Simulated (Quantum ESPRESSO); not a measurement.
The system is CaC2.

```
CELL_PARAMETERS angstrom
-1.93430 1.93430 3.20211
1.93430 -1.93430 3.20211
1.93430 1.93430 -3.20211
ATOMIC_POSITIONS crystal
Ca 0.00000 0.00000 0.00000
C 0.40211 0.40211 0.00000
C 0.59789 0.59789 0.00000
```

The cell comes from a database or a generator and needn't be the stable form of this composition.

- Program: Quantum ESPRESSO 7.5
- Task: single point
- Functional: PBEsol
- Potentials or basis: GBRV 1.5 PBEsol
- Cutoff: 612 eV
- Density cutoff: 4898 eV
- k mesh: 10 × 10 × 10
- Occupations: fermi-dirac, width 0.05 eV
- Spin: no spin polarisation

On this cell: pressure -1.1 GPa; largest force 0.862 eV/Å; band gap on the k mesh 1.20 eV, indirect (least direct gap 2.26 eV).

The same run follows on a disturbed copy (atoms moved at random, drawn with an rms of 0.05 Å):

```
Ca C
1.0
    -1.93430    1.93430    3.20211
     1.93430   -1.93430    3.20211
     1.93430    1.93430   -3.20211
Ca C
1 2
Cartesian
  0.0365 0.0039 0.0470
  -0.0045 -0.0048 2.6151
  0.0050 0.0001 3.8714
```

Question: What changes?

Answer: The energy moves by +0.0 meV/atom; pressure -1.3 GPa; largest force 0.673 eV/Å; band gap on the k mesh 1.20 eV, indirect (least direct gap 2.26 eV).

Forces in eV/Å, atoms in the order of the input:
```
Ca  -0.094 -0.016 -0.026
C    0.060  0.015 -0.646
C    0.033  0.001  0.673
```

Stress tensor (GPa, compression positive):
```
-1.82  0.01  0.10
 0.01 -1.80  0.05
 0.10  0.05 -0.35
```

A k mesh can miss the band edges.

Of two timed runs behind this (PBEsol single point; inputs of 3 atoms), the shorter needed 31 s of wall time and the longer 2.1 min, on 2 MPI ranks of Arm Neoverse V1. Launch command of the longer: `OMP_NUM_THREADS=1 mpirun -n 2 pw.x -nk 2 -in pw.in > pw.out`. The hosts were shared with other jobs, which can slow a run.
